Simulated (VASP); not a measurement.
BaO2:

```xyz
3
Lattice="-1.9008 1.9008 3.3893 1.9008 -1.9008 3.3893 1.9008 1.9008 -3.3893" Properties=species:S:1:pos:R:3 pbc="T T T"
Ba    0.0000    0.0000    0.0000
O     0.0000    0.0000    2.6484
O     0.0000    0.0000    4.1302
```

```yaml
Program: VASP 6.6.1
Task: relaxation of cell and atoms
Functional: LDA
Potentials_or_basis: VASP PAW LDA potentials, release 64 (Ba_sv, O)
Cutoff: 600 eV
k_mesh: 10 × 10 × 10
Occupations: gaussian, width 0.03 eV
Spin: no spin polarisation
```

At the start: pressure -2.8 GPa; volume 16.33 Å³/atom.

Problem. Where does the relaxation end?

Solution. Over 9 steps the energy falls by 4.4 meV/atom and the volume is 15.84 Å³/atom (-3.0 %); space group I4/mmm (No. 139, to 0.05 Å).

The path:
| step | energy change (eV) | largest force (eV/Å) | pressure (GPa) | volume (Å³) |
| --- | --- | --- | --- | --- |
| 1 | 0.0000 | 0.2914 | -2.85 | 48.98 |
| 2 | 0.0073 | 1.0443 | 2.43 | 46.95 |
| 3 | -0.0104 | 0.2477 | -0.69 | 48.08 |
| 4 | -0.0126 | 0.1078 | 0.30 | 47.30 |
| 5 | -0.0133 | 0.0034 | -0.02 | 47.55 |
| 6 | -0.0133 | 0.0014 | -0.03 | 47.54 |
| 7 | -0.0133 | 0.0141 | 0.08 | 47.50 |
| 8 | -0.0133 | 0.0121 | 0.07 | 47.51 |
| 9 | -0.0133 | 0.0099 | 0.06 | 47.51 |

Final structure:
```
CELL_PARAMETERS angstrom
-1.88166 1.88166 3.35483
1.88166 -1.88166 3.35483
1.88166 1.88166 -3.35483
ATOMIC_POSITIONS crystal
Ba 0.00000 0.00000 0.00000
O 0.39074 0.39074 0.00000
O 0.60926 0.60926 0.00000
```

Time and hardware: the LDA cell relaxation behind this (3 atoms in its input) needed 4.1 min on one MPI rank of Intel Xeon Platinum 8488C (Sapphire Rapids). The command was `mpirun -np 1 vasp_std > vasp.out`. The host was shared with other jobs, which can slow a run.
